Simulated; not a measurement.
What a change of settings does to a run on In2Pt

The cell comes from COD entry 9009697, which wasn't checked; take it as a given geometry.

First run: DFT, PBE, PAW with the program's default frozen-core files, scalar-relativistic.

Command: `dft run input.yaml --threads 1 --pin off --max-ram 4096MiB --backend cpu --events-out ev --progress --plain --runs-dir out` The run took 33 s on 1 thread of Arm Neoverse V1, on a shared host, peak memory 0.45 GiB.

```yaml
crystal:
  lattice:
    - [0.0, 3.182, 3.182]
    - [3.182, 0.0, 3.182]
    - [3.182, 3.182, 0.0]
  atoms:
    - { symbol: In, position: [0.25, 0.25, 0.25] }
    - { symbol: In, position: [0.75, 0.75, 0.75] }
    - { symbol: Pt, position: [0.0, 0.0, 0.0] }
kpoints:
  mp_grid: { grid: [11, 11, 11] }
  band_path:
    path:
      - [0.0, 0.0, 0.0]
      - [0.5, 0.0, 0.5]
      - [0.625, 0.25, 0.625]
      - [0.375, 0.375, 0.75]
      - [0.0, 0.0, 0.0]
      - [0.5, 0.5, 0.5]
      - [0.5, 0.25, 0.75]
      - [0.5, 0.0, 0.5]
    npoints: 14
scf:
  occupations: { method: fermi_dirac, width: 0.08 }
hamiltonian:
  xc: pbe
  pseudopotentials: { kind: paw }
output:
  forces: true
  stress: true
  eigenvalues: true
  efg: { contact_densities: true }
  populations: true
  bader: true
  dos: { projected: true, de: 0.2, e_range: [-14, 8] }
  write_density: true
  write_potential: true
  elf: true
  volumetric_format: npy
```

Result: converged; pressure 5.61 GPa; no gap on the k mesh; 6 SCF iterations.

No spin–orbit coupling, which matters for the heavy atoms here.

The input is then changed:

```diff
@@ -9,5 +9,5 @@
     - { symbol: Pt, position: [0.0, 0.0, 0.0] }
 kpoints:
-  mp_grid: { grid: [11, 11, 11] }
+  mp_grid: { grid: [11, 11, 11], shift: [0.5, 0.5, 0.5] }
   band_path:
     path:
@@ -23,4 +23,5 @@
 scf:
   occupations: { method: fermi_dirac, width: 0.08 }
+  lower_state_search: light
 hamiltonian:
   xc: pbe
@@ -32,9 +33,3 @@
   efg: { contact_densities: true }
   populations: true
-  bader: true
-  dos: { projected: true, de: 0.2, e_range: [-14, 8] }
-  write_density: true
-  write_potential: true
-  elf: true
-  volumetric_format: npy
```

Problem. What does the second run give?

Solution. It converged; energy at zero smearing -0.9 meV/atom from the first run; pressure 5.55 GPa; no gap on the k mesh; 6 SCF iterations.
